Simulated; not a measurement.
# CoPd (R-3m): further runs

Aim: see how the results for CoPd move with the level of theory and the settings. Levels: HSEsol, PBE0. Tasks: relaxation of cell and atoms, single point.

All numbers are computed with an electronic-structure code; they aren't measurements. Logs are shortened: lines on timing, memory, paths and dates and some standing lists are left out, and cuts for length are marked.

### Step 1. The structure

It takes space group R-3m (No. 166, trigonal). The conventional cell has a = 2.692 Å, b = 2.692 Å, c = 12.882 Å, α = 90.00°, β = 90.00°, γ = 120.00°. Pd (site symmetry -3m) has 6 Co at 2.65 Å and 6 Pd at 2.69 Å as nearest neighbours. Co (site symmetry -3m) has 6 Pd at 2.65 Å and 6 Co at 2.69 Å as nearest neighbours.

The cell comes from a database or a generator and needn't be the stable form of this composition.

### Step 2. Relaxation of cell and atoms, HSEsol, collinear spin, ferromagnetic start

Contents of input.yaml:

```yaml
crystal:
  lattice:
    - [1.3459330638, 0.7770748167, 4.2939193827]
    - [-1.3459330638, 0.7770748167, 4.2939193827]
    - [0.0, -1.5541496334, 4.2939193827]
  atoms:
    - { symbol: Pd, position: [0.5, 0.5, 0.5] }
    - { symbol: Co, position: [0.0, 0.0, 0.0], spin: 2.0 }
hamiltonian:
  xc:
    exchange: hjs_pbesol
    correlation: pbesol
    exx: { coeff: 0.25, omega: 0.207 }
  pseudopotentials: { kind: paw }
magnetization:
  spin_polarized: true
kpoints:
  mp_grid: { grid: [6, 6, 6] }
scf:
  occupations: { method: fermi_dirac, width: 0.05 }
output:
  forces: true
  stress: true
  eigenvalues: true
relax:
  f_tol: 0.01
  max_steps: 40
  cell: { stress_tol: 0.05 }
```

Potentials or basis: built-in PAW.

Started as:

```
> dft run input.yaml --threads 2 --pin off --max-ram 5632MiB --backend cpu --events-out ev --progress --plain --runs-dir out
```

What it wrote:

```text
Warning: RAYON_NUM_THREADS=2 ignored (pool sized by the plan → 2); use --threads N
basis.fft_grid_basis auto: the FFT boxes are laid along the combinations [[1, 0, -1], [0, 1, -1], [0, 0, 1]] of the cell's own vectors, 2.692, 2.692 and 4.567 Å long. The dense box has 18×18×32 points. Along the cell's own vectors, as sized, it would have 32×32×32, 3.16 times as many. Of the 12 symmetry operations that the crystal satisfies within crystal.symmetry.tolerance (time reversal apart; of a slab, those that keep its plane) the dense box along the cell's own vectors carries 12, and the one as laid loses 8 of those. basis.fft_grid_basis: typed keeps the cell's own vectors: state it where this run's energies or levels are differenced outside the engine with another run's, or held beside a run that keeps those vectors.
Engine: dft, x86_64-unknown-linux-gnu
Pseudopotentials: kind: paw
Pseudopotential: Pd, paw, valence charge 18, recommended cutoff 420 eV (normal), Pd.paw
Pseudopotential: Co, paw, valence charge 17, recommended cutoff 420 eV (normal), Co.paw
Functional definition: unnamed
  parameter a_1 = 0.25
  parameter omega_1 = 0.207/angstrom
  exchange = pbe_x(mu = 0.12345679012345678) + (-a_1)*hjs_pbesol_x_sr(omega_1) + a_1*exact_x_sr(omega_1)
  correlation = pbe_c(beta = 0.046)
Crystal: 2 atoms, lattice volume = 26.946 Å³
Basis set: ecut = 420 eV, 537 PW (Γ), FFT grids on a1−a3, a2−a3, a3, exchange–correlation on 36×36×64 points (8 copies of the dense FFT grid, shifted against one another)
Bands: 23, of which v1, the nominal top of the filled ones, is band 18 counted from 1 (17 counted from 0)
Symmetry: 12 space group operations
Space group: R-3m (ITA 166), of the structure as read, at distance tolerance 3.0e-5 Å
Magnetic group: BNS 166.97 (UNI 1327), of the structure as read, at distance tolerance 3.0e-5 Å
k-points: 32 of 216
Non-local potential: Pd, projectors of the file, l = 0: 2, l = 1: 2, l = 2: 2, l = 3: 1
Non-local potential: Co, projectors of the file, l = 0: 3, l = 1: 2, l = 2: 3, l = 3: 1
PAW form: soft (Blöchl's): semilocal exchange-correlation on the pseudo side does not see the compensation charge
PAW frozen core: Pd, regenerated for the run's functional, and the local potential with it (the file was generated under x = pbe(κ = 0.804, μ = 0.2195149727645171), c = pbe(β = 0.06672455060314922))
PAW frozen core: Co, regenerated for the run's functional, and the local potential with it (the file was generated under x = pbe(κ = 0.804, μ = 0.2195149727645171), c = pbe(β = 0.06672455060314922))
PAW one-centre angular grid: Pd, 590 points (default); XC on 64 Gauss nodes
PAW one-centre angular grid: Co, 590 points (default); XC on 64 Gauss nodes
Initial density: superposition of atomic densities (chi_scale 0.1, normalization cell)
Starting moments: Σ|m| = 2 μB on 1 of 2 sites
Initial wavefunctions: pseudopotential atomic-orbital guess
Functional: x = pbesol(κ = 0.804, μ = 0.12345679012345678), c = pbesol(β = 0.046), warm-up for x = hjs_pbesol + 0.25 (exact − hjs_pbesol) at short range (ω = 0.207 Å⁻¹), c = pbesol(β = 0.046)
SCF iter   1: F=—  HF=-12009.238353 eV  |F-HF|=—  |Δ(HF+E_count)|=         —  Δρ=4.04e-1 (↑1.91e-1 ↓4.04e-1)  dr2=1.22e2  dr2_m=5.35e0  M=0.279 μB ∫|m|=0.328 μB  β_m=0.30  ethr=1.00e-1  ⟨swp⟩=5.7  Hψ=4346  notcnv=0
preconditioner: auto → none  [metal: Δε(μ)=0.015 eV  Ē_g=10.050 eV  σ=0.050 eV  W_gap=0.07  n_scr=8 (ndim 8)  ℏωp=31.2 eV  f_vac=0.000  D(μ)=2.60/eV (n_scr^D=28)  sad-step TF]
SCF iter   2: F=—  HF=-12002.303686 eV  |F-HF|=—  |Δ(HF+E_count)|=    6.93e0  Δρ=2.46e-1 (↑1.71e-1 ↓2.46e-1)  dr2=2.79e1  dr2_m=4.61e-1  M=1.885 μB ∫|m|=1.929 μB  β_m=1.00  ethr=1.00e-1  ⟨swp⟩=3.1  Hψ=3431  notcnv=0  defer=5
iter 3 solved again at ethr=2.84e-3 eV; its pass at ethr=7.96e-2 eV (dr2=9.95e-1 eV) is discarded
SCF iter   3: F=—  HF=-11999.259626 eV  |F-HF|=—  |Δ(HF+E_count)|=    3.04e0  Δρ=5.21e-2 (↑3.59e-2 ↓5.21e-2)  dr2=8.80e-1  dr2_m=1.81e-1  M=2.135 μB ∫|m|=2.221 μB  β_m=1.00  ethr=2.84e-3  ⟨swp⟩=3.3  Hψ=6300  notcnv=0  defer=10
eigensolver tolerance schedule: the retry pair's looser diagonalisation over-reported the residual by 0.13 of it (diagonalisation noise at 0.14 of the residual, at the tolerance the schedule requests for it); recorded, not acted on — ethr = c·dr2/N_el stays at c = 1.0e-1
SCF iter   4: F=—  HF=-11999.211981 eV  |F-HF|=—  |Δ(HF+E_count)|=   4.76e-2  Δρ=2.46e-2 (↑2.05e-2 ↓2.46e-2)  dr2=2.93e-1  dr2_m=6.02e-3  M=2.181 μB ∫|m|=2.296 μB  β_m=1.00  ethr=2.51e-3  ⟨swp⟩=2.2  Hψ=2956  notcnv=0  defer=9
SCF iter   5: F=—  HF=-11999.294365 eV  |F-HF|=—  |Δ(HF+E_count)|=   8.24e-2  Δρ=8.01e-3 (↑5.55e-3 ↓8.01e-3)  dr2=1.46e-2  dr2_m=5.14e-3  M=2.181 μB ∫|m|=2.317 μB  β_m=0.30  ethr=8.38e-4  ⟨swp⟩=2.8  Hψ=3051  notcnv=0  defer=12
Mixer restart at iter 5: flushing history
spin-set hold released at iteration 5 (site moments contracting): the magnetisation degrees of freedom join the quasi-Newton model from the next iteration; the mixer history was flushed
[... 412 lines left out ...]
SCF 29 converged in 4 iterations: F = -12027.979474 eV  dr2 = 1.54e-11
hybrid outer 1: dexx = +6.474e-9 eV, tail = 6.04e-9 eV
Exchange kernel: α = 0.2500, screened, ω = 0.2070 Å⁻¹, Wigner–Seitz truncation, v(0) = 1045.7160 eV·Å³, q-mesh 6×6×6, nearest image of the exchange supercell L = 16.30 Å, pair-density grid 16×16×30, without the augmentation charges, whose exchange is taken in its separable form by FFT convolution over the k-point mesh (the finest that the files' search goes to), smooth part of the exact exchange by density-matrix convolution
Frozen-core exchange: fock
SCF iter   1: F=—  HF=-12027.979474 eV  |F-HF|=—  |Δ(HF+E_count)|=         —  Δρ=3.49e-7 (↑1.48e-7 ↓3.49e-7)  dr2=4.05e-11  dr2_m=3.93e-12  M=2.269 μB ∫|m|=2.681 μB  β_m=0.30  ethr=1.65e-12 (applied; sched 1.00e-12)  ⟨swp⟩=11.2  Hψ=4249  notcnv=0
spin=Collinear: Kerker preconditioning applied to the charge; magnetization (m = ρ↑ − ρ↓) channel mixes plain (no charge-response kernel on spin).
SCF iter   2: F=-12027.979474 eV  HF=-12027.979474 eV  |F-HF|=5.46e-12  |Δ(HF+E_count)|=  2.00e-11  Δρ=1.91e-7 (↑4.28e-8 ↓1.91e-7)  dr2=7.86e-12  dr2_m=1.95e-12  M=2.269 μB ∫|m|=2.681 μB  ethr=1.00e-12  ⟨swp⟩=2.2  Hψ=2636  notcnv=0
SCF 30 converged in 2 iterations: F = -12027.979474 eV  dr2 = 7.86e-12
  Residual-converged pass: ⟨swp⟩=3.5  Hψ=3657  notcnv=0  max |occ|·‖R‖ = 9.9e-9 eV (tolerance 1.0e-8 eV)  dr2=7.36e-12  dr2_m=2.00e-12  dr2_onsite=2.56e-12  max |Δocc| = 3.6e-13
hybrid outer 2: dexx = +8.527e-13 eV, tail = 2.49e-11 eV, Δε = 4.89e-6 eV (about 8.01e-6 eV left of the loop's levels)
this state was not tested for a lower state beside it, because the functional holds exact exchange (a hybrid, or Hartree-Fock), whose exchange loop this test does not read (fock_operator); the stability check (scf.self_checks: high) cannot read this state: a pseudopotential is PAW: the check reads norm-conserving sets alone
relax step   8: F+E_penalty+E_count = -12027.97947379 eV  Δ(F+E_penalty+E_count) = -5.009e-6 eV  max|allowed force component| = 1.262e-29 eV/Å  Δτ_max = 0.0000 Å  P = +0.001 GPa  Ω = 26.854 Å³  stress off target by 1.23e-3 GPa  SCF on the basis re-selected at this cell (its energy is not comparable with the rows above)  (6 SCF iters)
basis re-selected at this cell: Δ(F+E_penalty+E_count) = -5.009e-6 eV, ΔP = -0.001 GPa vs the last step (what re-selecting the basis moved, of the pressure what is left beyond the Pulay correction that the steps carried, after the strain that the cell walked since its last selection, with what the two solves' SCF thresholds leave and, on support functions, any second-order correction that the steps lacked; it is no measure of the basis error at this ecutwfc). This SCF's stress stands 1.23e-3 GPa from its target on what of the cell is left free (relax.cell.stress_tol is 5.00e-2 GPa) and its largest allowed force component is 1.26e-29 eV/Å (relax.f_tol is 1.00e-2 eV/Å): within both
hybrid SCF converged: 2 outer / 6 inner (+0 warm-up), last move |dexx| = 8.53e-13 eV, tail = 2.49e-11 eV
Magnetization: 2.2687 μB (18.6344 up, 16.3656 down)
Absolute magnetization: 2.6810 μB (∫|ρ↑−ρ↓|, with the PAW one-centre terms)
Spin contamination: 0.1795 ħ² per cell (⟨S²⟩ above its minimum at these occupations)
Per-site moments (μB) at R_I (Å): [(0.18838267296988587, 1.0816624532999364), (2.244769148220562, 1.0816624532999364)]
Free energy (F): -12027.979474 eV
Frozen-core exchange: fock
Harris-Foulkes:  -12027.979474 eV  (|F-HF|=5.46e-12)
Internal energy: -12027.974101 eV  (E = F + TS)
E sigma→0 (E₀):  -12027.976788 eV
Entropy (-TS):   -0.005373 eV (-2.686 meV/atom)
Fermi energy:    18.074284 eV
--- Per-component energies (eV) ---
  E_band       = -509.800022
  E_kinetic    = 966.133310
  E_local      = -4769.883646  (includes V_loc(G=0)·N_el)
  E_nonlocal   = 685.548386
  E_hartree    = 1976.904165
  E_xc         = -258.907279
  E_vxc        = -327.499692  (∫ρ·V_xc dr)
  E_exx        = -156.397856  (= α·E_x^exact, valence–valence)
  E_paw        = -5112.242489  (= ΣΔE_a)
  E_vpaw       = -705.111265  (= ΣTr[D̂ρ^β])
  E_aug_tail   = 0.000258  (compensation charges beyond the density's cutoff)
  E_ewald      = -5358.722545
  E_core_change = -0.406405  (= ΣΔE_core)
  E_smearing   = -0.005373  (= −TS)
  E_closure    = 0.000000  (closes the sum)
  Σ components = -12027.979474   (vs F -12027.979474, Δ=0.00e0)
--- Forces (eV/Å), atoms counted from 1 ---
  atom   1  Pd     0.00000000    -0.00000000     0.00000000
  atom   2  Co     0.00000000    -0.00000000    -0.00000000
  max |Σ_I F_I| component: 2.52e-29 eV/Å
--- Stress (GPa, compression-positive) ---
        0.001231       0.000000      -0.000000
        0.000000       0.001231       0.000000
       -0.000000       0.000000      -0.000321
  P = ⅓ Tr σ = 0.0007 GPa (0.007 kbar)
--- Band table (eV; the first three rows and the last of 64) ---
  k-point 0 ↑: bands = ["-84.3506", "-70.7666", "-46.5710", "-46.0081", "-46.0081", "-35.3375", "-34.8685", "-34.8685", "9.2485", "11.1061", "12.9653", "12.9653", "13.4094", "13.6938", "13.6938", "15.1550", "15.1550", "16.5686", "16.5686", "18.9925", "25.7394", "36.0775", "38.2054"]
  k-point 1 ↑: bands = ["-84.3475", "-70.7544", "-46.5678", "-46.0335", "-46.0148", "-35.3266", "-34.9756", "-34.8960", "10.2051", "11.5954", "12.7879", "13.1724", "13.3156", "13.7086", "14.0377", "14.7301", "15.0973", "15.5447", "16.3175", "21.3599", "26.1781", "33.7496", "36.9436"]
  k-point 2 ↑: bands = ["-84.3415", "-70.7297", "-46.5614", "-46.0844", "-46.0283", "-35.3045", "-35.1886", "-34.9512", "11.9326", "12.1789", "12.7029", "12.8383", "13.1793", "13.5572", "14.0373", "14.5948", "15.7564", "16.3627", "16.8162", "24.1206", "26.4806", "29.3810", "32.6680"]
  k-point 31 ↓: bands = ["-80.8658", "-70.5181", "-42.5093", "-42.3921", "-42.3921", "-34.9432", "-34.6425", "-34.6425", "11.4597", "11.4966", "14.5216", "14.6299", "14.6299", "16.0498", "16.0498", "16.2487", "16.2487", "19.3240", "19.9354", "19.9354", "34.0482", "35.7329", "37.0129"]
--- Relaxed structure (6 steps of the walk, 6 accepted, 2 SCFs on fresh bases) ---
  F+E_penalty+E_count = -12027.97947379 eV   max|allowed force component| = 1.262e-29 eV/Å   (the final SCF, on the basis selected at the relaxed cell)
  cell:  # Å, volume = 26.8541 Å³
    - [1.358047498464436, 0.7840690888107397, 4.203302735128447]
    - [-1.358047498464436, 0.7840690888107397, 4.203302735128447]
    - [-3.754767749108065e-33, -1.5681381776214802, 4.203302735128447]
  atoms:
    - { symbol: Pd, position: [0.5, 0.5, 0.5000000000000001] }
    - { symbol: Co, position: [2.543704879069394e-35, 3.1399238380521884e-35, 3.099984740909296e-35] }
```

Run time: 11 min. Hardware: 2 threads of Intel Xeon Platinum 8259CL at 2.50GHz (Skylake/Cascade Lake), shared host; peak memory 1.4 GiB.

What came out:

| Property | Result |
| --- | --- |
| Free energy | -12027.9795 eV |
| Relaxed volume | 13.43 Å³/atom |
| Relaxed cell | a = 4.486 Å, b = 4.486 Å, c = 4.486 Å, α = 35.24°, β = 35.24°, γ = 35.24° |
| Space group after relaxing (to 0.05 Å) | R-3m (No. 166) |
| Energy gained by relaxing | 4.8 meV/atom |
| Ionic steps | 8 |
| Pressure after relaxing | 0.0 GPa |
| Band gap on the k mesh | none (metal or under the smearing width) |
| Net moment | 2.27 μB per cell |
| Absolute moment | 2.68 μB per cell |
| Site moments | Pd +0.19; Co +2.24 μB |

Step by step:
```csv
step,energy change (eV),largest force (eV/Å),volume (Å³)
1,0.0000,0.0000,26.95
2,-0.0074,0.0000,26.71
3,-0.0073,0.0000,26.88
4,-0.0098,0.0000,26.83
5,-0.0099,0.0000,26.85
6,-0.0095,0.0000,26.85
7,-0.0095,0.0000,26.85
8,-0.0095,0.0000,26.85
```

Final structure:
```
CELL_PARAMETERS angstrom
1.35805 0.78407 4.20330
-1.35805 0.78407 4.20330
0.00000 -1.56814 4.20330
ATOMIC_POSITIONS crystal
Pd 0.50000 0.50000 0.50000
Co 0.00000 0.00000 0.00000
```

Caveat: the k mesh is coarse (spacing up to 0.46 Å⁻¹), so the values aren't converged, least of all with exact exchange; the magnetic or orbital state may not be the lowest; the plane-wave basis is chosen anew once the cell has moved, so the energies of steps on either side of that aren't comparable; the pressure holds a Pulay correction of +0.3 GPa for the finite cutoff; the PAW data sets come from PBE, with cores solved anew for the run's functional, which leaves a small shift of forces and pressure.

### Step 3. Single point, PBE0, collinear spin, ferromagnetic start

Edit input.yaml of step 2 so:

```diff
@@ -9,6 +9,3 @@
 hamiltonian:
-  xc:
-    exchange: hjs_pbesol
-    correlation: pbesol
-    exx: { coeff: 0.25, omega: 0.207 }
+  xc: pbe0
   pseudopotentials: { kind: paw }
@@ -24,5 +21 @@
   eigenvalues: true
-relax:
-  f_tol: 0.01
-  max_steps: 40
-  cell: { stress_tol: 0.05 }
```

Potentials or basis: built-in PAW.

Started as:

```
> dft run input.yaml --threads 2 --pin off --max-ram 5632MiB --backend cpu --events-out ev --progress --plain --runs-dir out
```

It took 4.3 min on 2 threads of Arm Neoverse N1, shared host; peak memory 1.2 GiB.

Results (log left out):

| Property | Result |
| --- | --- |
| Free energy | -12099.3770 eV |
| Pressure | 4.3 GPa |
| Band gap on the k mesh | none (metal or under the smearing width) |
| Net moment | 2.27 μB per cell |
| Absolute moment | 2.80 μB per cell |
| Site moments | Pd +0.27; Co +2.21 μB |

Stress tensor (GPa, compression positive):
```
5.21 0.00 0.00
0.00 5.21 0.00
0.00 0.00 2.45
```

Levels at points of the mesh, in eV from the Fermi level:
Spin up:
| k point | band 16 | band 17 | band 18 | band 19 | band 20 | band 21 | band 22 | band 23 |
| --- | --- | --- | --- | --- | --- | --- | --- | --- |
| (0.00, 0.00, 0.00) | -3.53 | -3.53 | -2.05 | -2.05 | 0.81 | 7.48 | 18.58 | 20.63 |
| (0.00, 0.00, -0.50) | -3.44 | -3.18 | -0.99 | 2.28 | 3.97 | 8.77 | 10.87 | 14.36 |
| (0.00, -0.50, -0.50) | -2.23 | -1.93 | -0.97 | 0.60 | 3.56 | 7.01 | 11.06 | 14.24 |
| (-0.50, -0.50, -0.50) | -4.32 | -4.07 | -4.07 | -2.50 | -2.50 | 14.51 | 17.14 | 19.27 |
Spin down:
| k point | band 14 | band 15 | band 16 | band 17 | band 18 | band 19 | band 20 | band 21 |
| --- | --- | --- | --- | --- | --- | --- | --- | --- |
| (0.00, 0.00, 0.00) | -2.61 | -2.21 | -2.21 | 0.53 | 0.99 | 2.92 | 2.92 | 9.22 |
| (0.00, 0.00, -0.50) | -2.11 | -1.92 | 0.31 | 0.82 | 3.49 | 4.13 | 5.15 | 9.94 |
| (0.00, -0.50, -0.50) | -1.29 | -0.49 | 0.32 | 1.93 | 3.25 | 3.81 | 4.08 | 8.40 |
| (-0.50, -0.50, -0.50) | -2.49 | -2.49 | -2.28 | -2.28 | 1.65 | 2.36 | 2.36 | 15.67 |

Caveat: the k mesh is coarse (spacing up to 0.46 Å⁻¹), so the values aren't converged, least of all with exact exchange; the magnetic or orbital state may not be the lowest; the pressure holds a Pulay correction of +0.4 GPa for the finite cutoff; the PAW data sets come from PBE, with cores solved anew for the run's functional, which leaves a small shift of forces and pressure; the thresholds are loose for stress.
